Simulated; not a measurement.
## What a change of settings does to a run on GaIr

The geometry is COD entry 1523837, unchecked; take it as a test cell. The listed cell was then made from it by scaling, straining or moving an atom.

First run: DFT, PBE, all-electron PAW with datasets made for the crystal, scalar-relativistic.

Command: `dft run input.yaml --threads 1 --pin off --max-ram 2048MiB --backend cpu --events-out ev --progress --plain --runs-dir out` The run took 24 s on 1 thread of Intel(R) Xeon(R) 6975P-C (Granite Rapids), with other jobs on the host, peak memory 0.75 GiB.

```yaml
crystal:
  lattice:
    - [3.03404, 0.0, 0.0]
    - [0.0, 3.03404, 0.0]
    - [0.0, 0.0, 3.004]
  atoms:
    - { symbol: Ga, position: [0.0, 0.0, 0.0] }
    - { symbol: Ir, position: [0.5, 0.5, 0.5] }
kpoints:
  mp_grid: { grid: [12, 12, 12] }
scf:
  occupations: { method: fermi_dirac, width: 0.05 }
hamiltonian:
  xc: pbe
  pseudopotentials: { kind: all_electron, datasets: crystal }
output:
  forces: true
  stress: true
  eigenvalues: true
  efg: { contact_densities: true }
```

Result: converged; pressure 7.67 GPa; no gap on the k mesh; 10 SCF iterations.

No spin–orbit coupling, which matters for the heavy atoms here.

A second input differs as follows:

```diff
@@ -11,4 +11,6 @@
 scf:
   occupations: { method: fermi_dirac, width: 0.05 }
+  mixing: { algorithm: anderson, beta: 0.001, ndim: 1 }
+  max_iter: 80
 hamiltonian:
   xc: pbe
```

**Question.** What is wrong with it, and what does the program do?

**Answer.** The fault is mixing far too weak. The run did not converge (80 SCF iterations). The log ends:
```
SCF iter  76: F=—  HF=-537926.910311 eV  |F-HF|=—  |Δ(HF+E_count)|=   8.23e-4  Δρ=8.17e-2  dr2=1.95e0  ethr=6.53e-3  ⟨swp⟩=1.6  Hψ=4110  notcnv=0
SCF iter  77: F=—  HF=-537926.909489 eV  |F-HF|=—  |Δ(HF+E_count)|=   8.21e-4  Δρ=8.17e-2  dr2=1.95e0  ethr=6.51e-3  ⟨swp⟩=1.6  Hψ=4086  notcnv=0
SCF iter  78: F=—  HF=-537926.908670 eV  |F-HF|=—  |Δ(HF+E_count)|=   8.19e-4  Δρ=8.16e-2  dr2=1.95e0  ethr=6.50e-3  ⟨swp⟩=1.7  Hψ=4103  notcnv=0
SCF iter  79: F=—  HF=-537926.907853 eV  |F-HF|=—  |Δ(HF+E_count)|=   8.17e-4  Δρ=8.15e-2  dr2=1.94e0  ethr=6.49e-3  ⟨swp⟩=1.6  Hψ=4122  notcnv=0
SCF iter  80: F=—  HF=-537926.906987 eV  |F-HF|=—  |Δ(HF+E_count)|=   8.66e-4  Δρ=8.14e-2  dr2=1.94e0  ethr=6.47e-3  ⟨swp⟩=1.7  Hψ=4154  notcnv=0
Error: did not converge after 80 iterations: dr2 = 1.94e0 (threshold 6.25e-8), under the density mixer `anderson`; raise `scf.max_iter`, which need not help a stalled SCF, or adjust the mixing (`scf.mixing`) or, under a smearing, its width (`scf.occupations.width`, in either direction: another width is another result); this SCF holds its density and magnetisation to the symmetry operations that it keeps, and cannot end on a state that breaks one of them: if the state sought breaks one, re-run with `crystal.symmetry.detect: false`, without `crystal.symmetry.time_reversal: true`, on a non-collinear deck whose state breaks time reversal, with `crystal.symmetry.time_reversal: false` beside it (there exact exchange or a DFT+U term alone can polarise the run; a magnetic state wants starting moments), where the deck allows it (that run may end on another state, and need not converge either); this run sums exchange and correlation on more points than the dense box has (`basis.xc_grid`), where a deck that converges on the dense box may not converge: try another level (where the key is left out runs that use forces, runs that use the stress, dielectric runs by a finite field, finite-displacement phonons, runs of phonons.displacement_patterns under a GGA or a meta-GGA, phonons by method: dfpt, dielectric runs by the response, runs on support functions, runs on PAW files under a meta-GGA or a hybrid on one, runs at kind: all_electron or under a hybrid on a GGA, runs under a text's formulas of a gradient, and runs on PAW files that evaluate rPW86 or Becke's exchange or LYP's correlation can take a finer level, which can go by the root key accuracy; a number is taken as typed), or, where it is served, `1`, the dense box, on which forces and the stress change with where the atoms sit on the grid; a lower level also moves a field's Born charges, by the response (dielectric, § Limitations, in the input reference) or by a finite field; under a meta-GGA, try another mixer (`scf.mixing.algorithm: broyden`); mind that the stability of the state on which such a run converges can go unchecked at the default of `scf.lower_state_search`; see `basis.xc_grid`, Limitations
```
